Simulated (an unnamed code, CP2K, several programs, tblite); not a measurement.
Energy against volume for Rb₂Pt₃S₄ (started from an entry of an open crystallographic database), at fixed shape and fractional coordinates, computed by several methods (PBE and r2SCAN, where shown, with plane waves in the unnamed code); the cell shown is that of r2SCAN. With free coordinates or axes held, a curve is too stiff, and on another method's shape its minimum isn't the method's own volume. Space group Fmmm (No. 69), orthorhombic; conventional cell a = 6.407 Å, b = 10.915 Å, c = 13.078 Å, 25.41 Å³ an atom. Around Rb lie 8 S at 3.57–3.72 Å and 6 Pt at 3.74–3.77 Å; around Pt lie 4 S at 2.36 Å and 4 Rb at 3.77 Å; around Pt lie 4 S at 2.36 Å and 4 Rb at 3.74 Å; around S lie 3 Pt at 2.36 Å and 4 Rb at 3.57–3.72 Å. The values are computed, spin-unpolarised, and not measurements. Energies count from each curve's lowest point; fits are third-order Birch-Murnaghan.

Space group Fmmm (No. 69). a = 6.407 Å, b = 10.915 Å, c = 13.078 Å, α = 90.00°, β = 90.00°, γ = 90.00°

| atom | site | symmetry | x | y | z |
| --- | --- | --- | --- | --- | --- |
| Rb | 8i | mm2 | 0.0000 | 0.0000 | 0.3476 |
| Pt | 4a | mmm | 0.0000 | 0.0000 | 0.0000 |
| Pt | 8e | ..2/m | 0.7500 | 0.7500 | 0.0000 |
| S | 16m | m.. | 0.5000 | 0.6676 | 0.1134 |

PBE/SZV (CP2K), on the shape of the cell shown:

| V (Å³/atom) | E (meV/atom) |
| --- | --- |
| 22.358 | 424.61 |
| 23.883 | 216.91 |
| 25.407 | 91.19 |
| 26.932 | 24.35 |
| 28.456 | 0.00 |

The lowest point is an end point, so the minimum isn't bracketed.

light PBE (260 eV, its own mesh), on the shape of the cell shown:
```
V (Å³/atom)  E (meV/atom)
     23.375         74.17
     24.391         23.75
     25.407          0.00
     26.423          8.50
     27.440         17.76
     28.456         43.00
```
The points scatter about a smooth fit, as a low cutoff and a light mesh can make them, so no fit is quoted.

GFN2-xTB (tblite), on the shape of the cell shown, as a cluster of 72 atoms at the zone centre:

| V (Å³/atom) | E (meV/atom) |
| --- | --- |
| 22.358 | 51.36 |
| 23.883 | 6.55 |
| 25.407 | 0.00 |
| 26.932 | 20.89 |
| 28.456 | 60.86 |

V₀ = 24.94 Å³ an atom and B₀ = 51 GPa.

r2SCAN, on the shape of its own relaxed cell:
```csv
V (Å³/atom),E (meV/atom)
23.883,25.14
24.645,5.90
25.407,0.00
26.169,5.29
26.932,19.97
```
V₀ = 25.41 Å³ an atom and B₀ = 78 GPa.

**Question.** PBE/DZVP (CP2K), on the shape of the cell shown, gives
```
V (Å³/atom)  E (meV/atom)
     22.358        155.93
     23.883         44.57
     25.407          0.00
     26.932          2.62
     28.456         38.51
```
What equilibrium volume and bulk modulus follow?

**Answer.** V₀ = 26.05 Å³ an atom and B₀ = 72 GPa.

Wall time of the runs, where recorded: PBE single point in the unnamed code (6 runs, 9 atoms), 0.78 to 1.3 s each on 2 threads; r2SCAN single point in the unnamed code (5 runs, 9 atoms), 8.6 to 10 s each on 2 threads. They ran on Intel Xeon 6975P-C (Granite Rapids). Each time covers all that its run computed. The hosts were shared, and the unnamed code was a development build.
